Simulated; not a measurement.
# MnO2: the effect of functional

Crystal: MnO2.

```
Mn O
1.0
     2.85496    0.00000    0.00000
    -1.42748    2.47246    0.00000
     0.00000    0.00000   10.22174
Mn O
2 4
Direct
  0.00000 0.00000 0.50000
  0.00000 0.00000 0.00000
  0.66667 0.33333 0.40686
  0.66667 0.33333 0.09314
  0.33333 0.66667 0.59314
  0.33333 0.66667 0.90686
```

Measurements of this composition are mostly on another form, of space group No. 136.

Alike in all runs:

```yaml
Program: an electronic-structure code
Task: band structure
Potentials_or_basis: all-electron LAPW, scalar-relativistic
Basis_error_allowed: 0.002 eV/atom
k_mesh: 11 × 11 × 3
Occupations: fermi-dirac, width 0.05 eV
Spin: collinear spin, ferromagnetic start
Starting_moments: "[4.0, 4.0, 0.0, 0.0, 0.0, 0.0] μB"
```

```csv
functional,cutoff,gap on the mesh (eV),pressure (GPa),largest force (eV/Å)
LDA,417 eV (chosen from the basis error),0.51,-7.9,0.59
PBEsol,417 eV (chosen from the basis error),0.81,-2.3,0.19
r2SCAN,418 eV (chosen from the basis error),?,?,?
```

Question: What does the run with functional r2SCAN give?

Answer: gap on the mesh 2.05 eV; pressure -1.2 GPa; largest force 0.13 eV/Å.

Caveats: only a ferromagnetic start was run, and an antiferromagnetic order may lie lower in energy.

Wall time of the runs with 6 atoms in the input: LDA band structure, 92 s; PBEsol band structure, 1.8 min; r2SCAN band structure, 2.3 min. They ran on 4 threads of Intel Xeon at 2.5 GHz (Skylake/Cascade Lake). This isn't a like-for-like benchmark. The hosts were shared with other jobs. The program was a development build.
